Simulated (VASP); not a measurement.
A calculation with VASP 6.6.1 of KCaF3 (ASE script, structure typed inline):

File run.py:

```python
from ase import Atoms
from ase.calculators.vasp import Vasp
from ase.dft.bandgap import bandgap

atoms = Atoms(
    ['Ca', 'K', 'F', 'F', 'F'],
    cell=[[4.481726, 0.0, 0.0], [0.0, 4.481726, 0.0], [0.0, 0.0, 4.481726]],
    scaled_positions=[[0.0, 0.0, 0.0], [0.5, 0.5, 0.5], [0.5, 0.0, 0.0], [0.0, 0.0, 0.5], [0.0, 0.5, 0.0]],
    pbc=True,
)
calc = Vasp(
    directory='calc',
    xc='pbesol',
    pp='PBE',
    setups='gw',
    prec='Accurate',
    encut=550,
    ediff=1e-06,
    ismear=0,
    sigma=0.02,
    lreal=False,
    lasph=True,
    nelm=60,
    algo='Fast',
    isif=2,
    lwave=False,
    lcharg=True,
    lelf=True,
    lvhar=True,
    kpts=[6, 6, 6],
    gamma=True,
    nbands=28,
)
atoms.calc = calc

print('energy (eV):', atoms.get_potential_energy())
print('free energy (eV):', atoms.get_potential_energy(force_consistent=True))
print('forces (eV/A):')
print(atoms.get_forces())
print('stress (eV/A^3, Voigt):', atoms.get_stress())
print('Fermi level (eV):', calc.get_fermi_level())
gap, top, bottom = bandgap(calc)
print('band gap (eV):', gap, 'from (spin, k, band)', top, 'to', bottom)
```

Potentials or basis: VASP PAW PBE potentials, release 64 (Ca_sv_GW, K_sv_GW, F_GW).

Run with:

```bash
$ python run.py
```

The cell comes from a database or a generator and needn't be the stable form of this composition.

Problem. Write the same calculation in another form: native input, structure from a POSCAR.

Solution. As run:

Contents of INCAR:

```
SYSTEM = KCaF3
PREC = Accurate ; ENCUT = 550
EDIFF = 1E-6 ; ISMEAR = 0
SIGMA = 0.02 ; LREAL = .False.
LASPH = .True. ; NELM = 100
ALGO = Fast ; ISIF = 2
LWAVE = .False. ; LCHARG = .True.
GGA = PS ; LELF = .True.
LVHAR = .True. ; NBANDS = 28
```

Contents of KPOINTS:

```
regular mesh
0
Gamma
  6 6 6
  0 0 0
```

The input POSCAR:

```
KCaF3
1.0
    4.4817260000      0.0000000000      0.0000000000
    0.0000000000      4.4817260000      0.0000000000
    0.0000000000      0.0000000000      4.4817260000
Ca K F
1 1 3
Cartesian
    0.0000000000      0.0000000000      0.0000000000
    2.2408630000      2.2408630000      2.2408630000
    2.2408630000      0.0000000000      0.0000000000
    0.0000000000      0.0000000000      2.2408630000
    0.0000000000      2.2408630000      0.0000000000
```

Potentials or basis: VASP PAW PBE potentials, release 64 (Ca_sv_GW, K_sv_GW, F_GW).

Run with:

```console
$ cat potpaw_PBE.64/Ca_sv_GW/POTCAR potpaw_PBE.64/K_sv_GW/POTCAR potpaw_PBE.64/F_GW/POTCAR > POTCAR
$ mpirun -np 1 vasp_std > vasp.out
```

Both were run:

|  | ASE script, structure typed inline | native input, structure from a POSCAR |
| --- | --- | --- |
| Band gap on the k mesh | 6.03 eV, indirect (least direct gap 6.21 eV) | 6.03 eV, indirect (least direct gap 6.21 eV) |

Keys that steer only the numerical path or the files written may differ.

Caveat: the PAW data sets were made with another functional, which shifts forces and pressure a little.

Of two timed runs behind this (PBEsol single point; inputs of 5 atoms), the shorter needed 64 s of wall time and the longer 67 s, on one MPI rank of Intel Xeon Platinum 8488C (Sapphire Rapids). The hosts were shared with other jobs.
